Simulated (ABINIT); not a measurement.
## HfB in ABINIT: convergence with k mesh

The system is HfB.

```
Hf B
1.0
     0.00000    2.31000    2.31000
     2.31000    0.00000    2.31000
     2.31000    2.31000    0.00000
Hf B
1 1
Direct
  0.49679 0.51141 0.50846
  0.99035 0.99461 0.99282
```

The cell isn't the ideal one: atoms moved at random, drawn with an rms of 0.05 Å.

| Property | Result |
| --- | --- |
| Program | ABINIT 10.8.3 (patched build) |
| Task | single point |
| Functional | r2SCAN |
| Potentials or basis | JTH PAW PBE v2.0 |
| Cutoff | 626 eV |
| k mesh | 1 × 1 × 1 |
| Occupations | gaussian, width 0.1 eV |
| Spin | no spin polarisation |

These are the settings of the first run; the series varies k mesh, with any setting tied to it.

Hardware: 1 thread of Arm Neoverse V1, with other jobs on the host.

```
   k mesh  energy less the tightest run, at zero smearing (meV/atom)  pressure (GPa)  largest force (eV/Å)  SCF cycles  CPU time (s)  peak memory (GiB)
1 × 1 × 1                                                    7566.45           92.52                24.196          25            31               0.12
2 × 2 × 2                                                     132.71           26.71                 0.279          11            21               0.12
3 × 3 × 3                                                     -10.45           29.86                 1.169           9            28               0.12
4 × 4 × 4                                                      63.20           33.40                 1.222           9            52               0.13
5 × 5 × 5                                                      -7.13           32.15                 1.158           9            88               0.14
6 × 6 × 6                                                      -4.49           31.40                 1.271           9           140               0.16
8 × 8 × 8                                                       7.69           31.38                 1.180           9           320               0.22
9 × 9 × 9                                                       0.00           31.44                 1.248           9           450               0.27
```

Against the tightest run, the pressure stays within 0.1 GPa from 6 × 6 × 6 on. Not settled before the last step: the energy (to 1 meV/atom), the largest force (to 0.005 eV/Å). Meshes of other sizes hit other points, so gaps and Fermi surfaces needn't settle smoothly. The tightest run that finished is the yardstick and may itself not be fully converged.

Caveat, for the tightest run too: the PAW data sets were made with another functional, which shifts forces and pressure a little. The run has no spin-orbit coupling, so splittings on Hf are missing.
